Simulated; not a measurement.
Ni₃Ge: random displacements

Method: DFT PBEsol, scalar-relativistic, plane waves, PAW. Settings: plane waves to 420 eV, k-mesh 14×14×14 (Γ-centred), Gaussian smearing 0.15 eV. No spin polarisation. A magnetic state may lie lower. Energies are free energies at this smearing, counted from the undisturbed cell; pressure is positive in compression.

The undisturbed cell (relaxed at this level; it needn't be the usual structure):

```
Ni Ge
1.0
     3.52491    0.00000    0.00000
     0.00000    3.52491    0.00000
     0.00000    0.00000    3.52491
Ni Ge
3 1
Direct
  0.50000 0.00000 0.50000
  0.00000 0.50000 0.50000
  0.50000 0.50000 0.00000
  0.00000 0.00000 0.00000
```

The atoms are displaced (Å, in the unstrained cell):

```tsv
atom	ux	uy	uz
Ni1	-0.197	0.348	0.302
Ni2	0.081	-0.199	0.136
Ni3	0.327	-0.380	-0.027
Ge4	-0.211	0.231	-0.410
```

Strain (Voigt, engineering shear): (-0.0199, 0.0761, 0.0048, 0.1252, 0.0443, 0.0457).

Question: What are the energy change, the stress and the forces?

Answer: ΔE = 2531.6 meV/atom; stress (xx, yy, zz, yz, xz, xy; compression positive) (115.48, 107.42, 77.20, -14.67, -26.01, -46.70) GPa.
| atom | Fx (eV/Å) | Fy | Fz |
| --- | --- | --- | --- |
| Ni1 | 4.59 | -8.36 | -6.56 |
| Ni2 | -1.22 | 14.88 | -10.15 |
| Ni3 | -10.12 | 13.64 | 8.07 |
| Ge4 | 6.74 | -20.17 | 8.64 |

Cost: 1 run of about 1.6 core-minutes, on AMD EPYC 9R45 (Zen 5) (shared hosts).